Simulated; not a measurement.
Quadrupolar parameters in La3NbO7

The cell is a COD entry whose atoms were relaxed with PBE, the cell held.

Space group Cmcm (No. 63); a = 11.1670, b = 7.6290, c = 7.7530 Å.

```csv
site,Wyckoff,site symmetry,x,y,z
La1,4a,2/m..,0.0000,0.0000,0.0000
La3,8g,..m,0.7266,0.7974,0.2500
Nb,4b,2/m..,0.5000,0.0000,0.0000
O9,16h,1,0.6249,0.8149,0.9661
O17,4c,m2m,0.5000,0.9354,0.2500
O19,8g,..m,0.1304,0.0242,0.2500
```

One atom of each set is listed; the run and its k-mesh use a cell of 22 atoms with edges of 6.76, 6.76, 7.75 Å.

The numbers come from a DFT calculation (PBE, plane waves and PAW, scalar-relativistic, 420 eV cutoff, Γ-centred 4×4×3 k-points, Fermi–Dirac smearing 0.02 eV).

V_zz is the principal component of the electric field gradient with the largest magnitude, η = (V_xx − V_yy)/V_zz and C_Q = eQV_zz/h.

La-139: I = 7/2, Q = 206.0 mb; ⁹³Nb: I = 9/2, Q = -320.0 mb; ¹⁷O: I = 5/2, Q = -25.58 mb. Quadrupole moments are those of Pyykkö's year-2017 table.

Task: Which values are expected at the nuclei?

Result: 

| site | atoms | first shell | V_zz (10²¹ V/m²) | η | C_Q (MHz) |
| --- | --- | --- | --- | --- | --- |
| La1 | 2 | 8 O at 2.43–2.79 Å | -20.7 | 0.94 | -103 |
| La3 | 4 | 7 O at 2.34–2.74 Å | 18.20 | 0.76 | 90.6 |
| Nb | 2 | 6 O at 2.00 Å | 3.89 | 0.75 | -30.1 |
| O9 | 8 | 1 Nb at 2.00 Å; also 3 La at 2.48–2.79 Å | 1.20 | 0.90 | -0.742 |
| O17 | 2 | 2 Nb at 2.00 Å, angle 151°; also 2 La at 2.74 Å | -1.89 | 0.42 | 1.17 |
| O19 | 4 | 4 La at 2.34–2.43 Å | -1.06 | 0.91 | 0.653 |

At O17 V_zz points along the bisector of its two bonds (within 1°).

Without spin–orbit coupling (the program notes it for La and Nb) the gradients can shift by some per cent, and by up to a factor of two, as the program warns. The database positions were far from equilibrium, so the relaxed structure may not be the compound's real one. Where η is near 1 the sign of V_zz means little.

The run behind this (22 atoms in its input) needed 3.9 min on one thread of Arm Neoverse V1. Command: `dft run input.yaml --threads 1 --pin off --max-ram 3072MiB --backend cpu --events-out ev --progress --plain --runs-dir out`. The host was shared with other jobs. The program was a development build.
